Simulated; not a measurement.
**CdAg: settings compared**

Run with:

```bash
dft run input.yaml --threads 1 --pin off --max-ram 2560MiB --backend cpu --events-out ev --progress --plain --runs-dir out
```

The input file (plane waves):

```yaml
crystal:
  lattice:
    - [3.378138, 0.0, 0.0]
    - [0.0, 3.378138, 0.0]
    - [0.0, 0.0, 3.378138]
  atoms:
    - { symbol: Ag, position: [0.0, 0.0, 0.0] }
    - { symbol: Cd, position: [0.5, 0.5, 0.5] }
  symmetry: { tolerance: 0.0003 }
kpoints:
  mp_grid: { grid: [5, 5, 5], shift: [0, 0, 0] }
magnetization:
  spin_polarized: false
scf:
  occupations: { method: fermi_dirac }
hamiltonian:
  pseudopotentials: { kind: paw }
  xc: pbe
basis:
  ecutwfc: 420
output:
  forces: true
  stress: true
  eigenvalues: true
```

Origin of the cell: a database entry, scaled a little.

The smearing width isn't typed, so it takes its default of 0.1 eV.

Output of this run (shortened):

```
Pseudopotentials: kind: paw
Pseudopotential: Ag, paw, valence charge 19, recommended cutoff 420 eV (normal), Ag.paw
Pseudopotential: Cd, paw, valence charge 20, recommended cutoff 420 eV (normal), Cd.paw
Functional definition: PBE
  exchange = pbe_x(kappa = kappa, mu = beta*pi^2/3)
  correlation = pbe_c(beta = beta)
Crystal: 2 atoms, lattice volume = 38.551 Å³
Basis set: ecut = 420 eV, 739 PW (Γ), exchange–correlation on 48×48×48 points (8 copies of the dense FFT grid, shifted against one another)
Bands: 24, of which v1, the nominal top of the filled ones, is band 20 counted from 1 (19 counted from 0)
Symmetry: 48 space group operations
Space group: Pm-3m (ITA 221), of the structure as read, at distance tolerance 1.0e-3 Å
k-points: 10 of 125
[… 4 lines left out …]
Initial density: superposition of atomic densities (neutral atoms: chi_scale 0, normalization atom), corrected by the library's trained network
Functional: x = pbe(κ = 0.804, μ = 0.219515), c = pbe(β = 0.066725)
SCF iter   1: F=—  HF=-15845.167058 eV  Δρ=2.31e-3  dr2=2.18e-3
SCF iter   2: F=—  HF=-15845.167285 eV  Δρ=1.17e-3  dr2=4.78e-4
SCF iter   3: F=—  HF=-15845.167260 eV  Δρ=4.49e-4  dr2=7.95e-5
SCF iter   4: F=—  HF=-15845.167301 eV  Δρ=1.21e-4  dr2=3.43e-6
SCF iter   5: F=—  HF=-15845.167301 eV  Δρ=2.24e-5  dr2=1.60e-7
SCF iter   6: F=-15845.167301 eV  HF=-15845.167301 eV  Δρ=6.06e-6  dr2=9.38e-9
SCF 1 converged in 6 iterations: F = -15845.167301 eV  dr2 = 9.38e-9
SCF converged after 6 iterations
Free energy (F): -15845.167301 eV
Harris-Foulkes:  -15845.167301 eV  (|F-HF|=3.07e-9)
Internal energy: -15845.154510 eV  (E = F + TS)
E sigma→0 (E₀):  -15845.160906 eV
Entropy (-TS):   -0.012791 eV (-6.395 meV/atom)
Fermi energy:    15.954868 eV
--- Per-component energies (eV) ---
  E_band       = -633.570342
  E_kinetic    = 1031.669494
  E_local      = -5113.450834  (includes V_loc(G=0)·N_el)
  E_nonlocal   = 112.022079
  E_hartree    = 2371.448911
  E_xc         = -362.111391
  E_vxc        = -457.242694  (∫ρ·V_xc dr)
  E_paw        = -7983.901575  (= ΣΔE_a)
  E_vpaw       = -949.461390  (= ΣTr[D̂ρ^β])
  E_aug_tail   = 0.000330  (compensation charges beyond the density's cutoff)
  E_ewald      = -5900.831524
  E_smearing   = -0.012791  (= −TS)
  Σ components = -15845.167301   (vs F -15845.167301, Δ=0.00e0)
--- Forces (eV/Å), atoms counted from 1 ---
  atom   1  Ag     0.000000    -0.000000    -0.000000
  atom   2  Cd     0.000000    -0.000000    -0.000000
  max |Σ_I F_I| component: 0.0 eV/Å
--- Stress (GPa, compression-positive) ---
        0.813510       0.000000       0.000000
       -0.000000       0.813510      -0.000000
        0.000000      -0.000000       0.813510
  P = ⅓ Tr σ = 0.8135 GPa (8.135 kbar)
```

The same input was run again with these changes:

1. `basis.ecutwfc` 420 → "550 eV"
2. `hamiltonian.hubbard` default → { sites: [{ species: Ag, l: d, u_eff: 8.0 }], double_counting: amf }; `scf.eigensolver.kind` default → davidson; `basis.precision` default → f64; `basis.ecutwfc` 420 → "29.4 Ry"
3. `scf.mixing.algorithm` default → broyden; `scf.mixing.beta` default → 0.9
4. `basis.xc_grid` default → 2

```csv
run,end,SCF iterations,P (GPa),max force component (eV/Å),moment (μB),ΔE(σ→0) (meV/atom)
base,converged,6,0.81,0.000,–,0
1,converged,6,0.81,0.000,–,-1.92
2,converged,8,0.81,0.000,–,–
3,converged,6,0.81,0.000,–,0.00
4,converged,6,0.81,0.000,–,0.00
```

Energies are compared only where functional, datasets, charge and starting cell are the same.

Caveats of the base run: no moments, though an odd count or open d shells may carry them; the k mesh is coarse if the cell is a metal.

Run 2: the cutoff lies below the datasets' advice.

Time of the base run: 0.97 s of wall time on 1 CPU thread(s) of a shared host, from the program's own first density.
